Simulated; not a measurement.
YRh: moving Y off its site

YRh, Pm-3m, a = 3.407 Å (as given, not relaxed at this level: -2.4 GPa). The structure is a COD entry; whether it is the stable form wasn't checked. The program: PBEsol, PAW, 420 eV, Γ-centred 14×14×14 mesh on 2 atoms, Gaussian smearing 0.15 eV; no spin polarisation.

```
CELL_PARAMETERS angstrom
3.40700 0.00000 0.00000
0.00000 3.40700 0.00000
0.00000 0.00000 3.40700
ATOMIC_POSITIONS crystal
Y 0.50000 0.50000 0.50000
Rh 0.00000 0.00000 0.00000
```

Atom 1 (Y) moves by x along the unit vector (0.707, -0.707, 0.000), with its periodic images; all else is held. y is the free energy of the cell over the start, F the force along the path summed over the moved atoms. Symmetry makes y even in x.

| x (Å) | y (meV) | F (eV/Å) |
| --- | --- | --- |
| -0.200 | 70.4 | 0.72 |
| -0.100 | 17.2 | 0.35 |
| 0.000 | 0.0 | 0.00 |
| 0.025 | ? | ? |
| 0.050 | 4.3 | -0.17 |
| 0.075 | 9.6 | -0.26 |
| 0.125 | 27.0 | -0.44 |
| 0.150 | 39.1 | -0.53 |
| 0.175 | 53.5 | -0.63 |

**Question.** Fit y = c2 x² + c4 x⁴ to the energies of the other rows, give the force constant, and predict energy and force of the missing row.

**Answer.** Least squares on the rows shown. y = 1707 x² + 1326 x⁴. The force constant is 2 c2 = 3.41 eV/Å², for the cell as given, at -2.4 GPa (for all images moving together, not for a lone atom). With two atoms in a cubic cell this is the optical mode at Γ (in a metal it hangs on mesh and smearing): ω = 521.5 √(2 c2/μ) = 140 cm⁻¹ for μ = 47.70 u. The force −dy/dx at the missing row is -0.09 eV/Å (computed -0.09). At x = 0.025 the fit asked for gives 1.1 meV. The run gave 1.1 meV, the same to the digits shown.

Cost: 9 of the runs behind this (PBEsol single point; inputs of 2 atoms) took 4.2 to 40 s of wall time each (median 35 s), on one thread of Arm Neoverse V1. Launch command: `dft run input.yaml --threads 1 --pin off --max-ram 2560MiB --backend cpu --events-out ev --progress --plain --runs-dir out`. The hosts were shared, so the times are rough. The program was a development build.
